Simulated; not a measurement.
All numbers below come from DFT PBE, scalar-relativistic, plane waves, PAW, and for the lanthanide a 4f-in-core norm-conserving potential. All cells share a 770 eV cutoff and Γ-centred k meshes spaced at most about 0.3 Å⁻¹ (about 0.25 or finer for metals, 2π included). No spin polarisation.

Temperature and zero-point effects are left out.

Compare these two cells of ErB2, each relaxed at this level.

1.

```
CELL_PARAMETERS angstrom
-2.54091 2.54091 1.58464
2.54091 -2.54091 1.58464
2.54091 2.54091 -1.58464
ATOMIC_POSITIONS crystal
Er 0.00000 0.00000 0.00000
B 0.00000 0.50000 0.50000
B 0.50000 0.00000 0.50000
```

2.

```
CELL_PARAMETERS angstrom
1.86421 -5.68226 0.00000
1.86421 5.68226 0.00000
0.00000 0.00000 3.81319
ATOMIC_POSITIONS crystal
Er 0.85453 0.14547 0.75000
Er 0.14547 0.85453 0.25000
B 0.61915 0.38085 0.75000
B 0.38085 0.61915 0.25000
B 0.50000 0.50000 0.00000
B 0.50000 0.50000 0.50000
```

Problem. Which form is favoured at zero pressure, and by what margin per atom?

Solution. Cell 2 is lower, by 90 meV/atom. Cell 1 has space group I4/mmm (No. 139), 13.6 Å³/atom and no gap on its mesh; cell 2 has space group Cmcm (No. 63), 13.5 Å³/atom and no gap. Counting B atoms around Er (those within 1.25 times the shortest such distance or 1.15 times the sum of covalent radii, 1.27 where that leaves under three; a plus sign parts nearer from farther groups), cell 1 has Er 4+8 and cell 2 has Er 9. Cell 1 and cell 2 both hold B–B chains. In cell 1, Er is surrounded by 4 B at 2.54 Å, 8 B at 2.99 Å and 2 Er at 3.17 Å; B is surrounded by 2 B at 1.58 Å, 2 Er at 2.54 Å and 4 Er at 2.99 Å. In cell 2, around Er lie 9 B at 2.67–2.68 Å; B on a site of symmetry m2m is surrounded by 2 B at 1.66 Å and 5 Er at 2.67–2.68 Å; around B on a site of symmetry 2/m lie 2 B at 1.66 Å, 2 B at 1.91 Å and 4 Er at 2.67 Å. Both come from invented guesses. The lowest form computed isn't among them: it has the AlB2 type, space group P6/mmm (No. 191), 11.7 Å³/atom, is reached from a cell as deposited in COD and lies 241 meV/atom below the best shown.

Cells relaxed within their symmetry can be saddle points. Some candidate types were left out of the draw beforehand, so a known form may be missing.

The lanthanide is trivalent by construction, without f bands, f moments or other valences.
